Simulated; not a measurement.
**Gradients around a point defect in SiC with Ge replacing Si**

Defect: Ge replacing Si, neutral cell, 32 atoms; a supercell of SiC (wurtzite type, P6_3mc) built from an entry of the Crystallography Open Database (COD), with the ions relaxed around the defect (PBE).

Space group P3m1 (No. 156); a = 6.1520, c = 10.0960 Å, γ = 120.00°.

| site | Wyckoff | site symmetry | x | y | z |
| --- | --- | --- | --- | --- | --- |
| Ge | 1a | 3m. | 0.0000 | 0.0000 | 0.0031 |
| Si2 | 1a | 3m. | 0.0000 | 0.0000 | 0.5025 |
| Si3 | 3d | .m. | 0.0008 | 0.5004 | 0.0019 |
| Si4 | 3d | .m. | 0.9995 | 0.4998 | 0.5024 |
| Si9 | 3d | .m. | 0.1673 | 0.8327 | 0.2539 |
| Si10 | 3d | .m. | 0.1673 | 0.8327 | 0.7510 |
| Si15 | 1c | 3m. | 0.6667 | 0.3333 | 0.2519 |
| Si16 | 1c | 3m. | 0.6667 | 0.3333 | 0.7522 |
| C17 | 1a | 3m. | 0.0000 | 0.0000 | 0.1976 |
| C18 | 1a | 3m. | 0.0000 | 0.0000 | 0.6906 |
| C19 | 3d | .m. | 0.0003 | 0.5001 | 0.1900 |
| C20 | 3d | .m. | 0.9992 | 0.4996 | 0.6894 |
| C25 | 3d | .m. | 0.1670 | 0.8330 | 0.4411 |
| C26 | 3d | .m. | 0.1714 | 0.8286 | 0.9377 |
| C31 | 1c | 3m. | 0.6667 | 0.3333 | 0.4396 |
| C32 | 1c | 3m. | 0.6667 | 0.3333 | 0.9403 |

One atom of each set is listed.

Computed with an electronic-structure code: DFT, PBE, plane waves and PAW, scalar-relativistic, 420 eV cutoff, Γ-centred 4×4×2 k-points, Fermi–Dirac smearing 0.01 eV.

C_Q = eQV_zz/h, which is 24.18 MHz for Q = 1 b and V_zz = 10²¹ V/m²; η = (V_xx − V_yy)/V_zz.

Moments used: Q(73Ge) = -196.0 mb. A dash for C_Q marks nuclei without such a moment.

The last gradient column comes from a run on the pure host: its own cell of 4 atoms at the same lattice, PBE, 12×12×7 k-points, ions relaxed with PBE. Small differences can come from the two k-meshes. Its pressure is 3 GPa.

(1) List the sites by distance from the defect with their parameters.

## Answers

(1) The run is not spin-polarised.

| site | atoms alike | distance (Å) | V_zz (10²¹ V/m²) | η | C_Q (MHz) | V_zz (η) in the pure host |
| --- | --- | --- | --- | --- | --- | --- |
| Ge | 1 | 0.00 | 1.06 | 0.00 | -5.02 | Si 0.34 (0.00) |
| C26 | 3 | 1.94 | 0.75 | 0.40 | – | 0.20 (0.00) |
| C17 | 1 | 1.96 | 0.97 | 0.00 | – | 0.20 (0.00) |
| Si3 | 3 | 3.08 | 0.72 | 0.03 | – | 0.34 (0.00) |
| Si9 | 3 | 3.10 | -0.36 | 0.21 | – | 0.34 (0.00) |
| Si10 | 3 | 3.11 | 0.19 | 0.84 | – | 0.34 (0.00) |
| C31 | 1 | 5.66 | 0.17 | 0.00 | – | 0.20 (0.00) |
| Si4 | 3 | 5.90 | 0.17 | 0.03 | – | 0.34 (0.00) |

The nearest sites are listed, then the nearest (where missing) and the farthest of each element: 8 of 16 sites, with |V_zz| up to 0.37 on the others.

Against the pure host, among the host's own atoms, the gradient tensor moves most on C26 at 1.94 Å, by 0.78 along its most changed direction (V_zz from 0.20 to 0.75, now along another axis); on Si4, the farthest listed (5.90 Å), it moves by 0.17. On C26 and Si9 the largest value lies along another axis than in the host, so the two V_zz can't be compared directly.

The impurity has 4 C at 1.94–1.96 Å; also 1 C at 3.16 Å.

The defect repeats with the cell of 32 atoms, so it feels its images. Si3, C31 and Si4 lie about as near to a second image as to the first, so V_zz and η there (zeros too) aren't those beside a lone defect. The relaxation keeps the site symmetry 3m of the start, so the impurity can move only along its axis; a start off the site could end lower. The cell keeps the host's lattice, and with the defect in it the PBE pressure is 6 GPa.

Run times: of two timed runs behind this (inputs of 4 to 32 atoms), the shorter took 25 s of wall time and the longer 90 s, on one thread of Arm Neoverse N1 or Arm Neoverse V2. Launch command: `dft run input.yaml --threads 1 --pin off --max-ram 3072MiB --backend cpu --events-out ev --progress --plain --runs-dir out`. The machines were shared, and the program was a development build.
